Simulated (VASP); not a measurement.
A run of VASP 6.6.1 is set up as follows.

Contents of INCAR:

```
PREC     = Accurate       # precision mode
ENCUT    = 520            # plane-wave cutoff, eV
EDIFF    = 1E-7           # SCF threshold, eV
ISMEAR   = 0              # smearing method
SIGMA    = 0.05           # smearing width, eV
LREAL    = False          # projectors in reciprocal space
LASPH    = True           # aspherical terms in the spheres
NELM     = 100            # most SCF steps
ALGO     = Fast           # electronic algorithm
ISIF     = 2              # what is computed and relaxed
LWAVE    = False          # write WAVECAR
LCHARG   = True           # write CHGCAR
GGA      = PS             # functional
LELF     = True           # ELF
LVHAR    = True         
NBANDS   = 27             # bands
```

Contents of KPOINTS:

```
Automatic mesh
0
Gamma
  6 6 4
```

File POSCAR:

```
MnO
1.0
    3.3717001900      0.0000000000      0.0000000000
   -1.6858500900      2.9199780200      0.0000000000
    0.0000000000      0.0000000000      5.3854988200
Mn O
2 2
Direct
    0.3333333333      0.6666666667      0.0109600000
    0.6666666667      0.3333333333      0.5109600000
    0.3333333333      0.6666666667      0.3754700000
    0.6666666667      0.3333333333      0.8754700000
```

Potentials or basis: VASP PAW PBE potentials, release 64 (Mn_pv, O).

Command:

```console
$ cat potpaw_PBE.64/Mn_pv/POTCAR potpaw_PBE.64/O/POTCAR > POTCAR
$ mpirun -np 1 vasp_std > vasp.out
```

(1) Estimate the pressure.

(2) What does it give for the band gap on the k mesh?

## Answers

(1) -35.0 GPa.

(2) none (metal or under the smearing width).

Caveat: the pressure on the cell as given is tens of GPa; the PAW data sets were made with another functional, which shifts forces and pressure a little; the run has no spin polarisation; semilocal functionals often make such compounds metallic where correlation or magnetic order opens a gap, which also shifts bond lengths.

Time and hardware: the PBEsol single point behind this (4 atoms in its input) needed 29 s (wall time) on one MPI rank of Intel Xeon Platinum 8488C (Sapphire Rapids). The host was shared with other jobs.
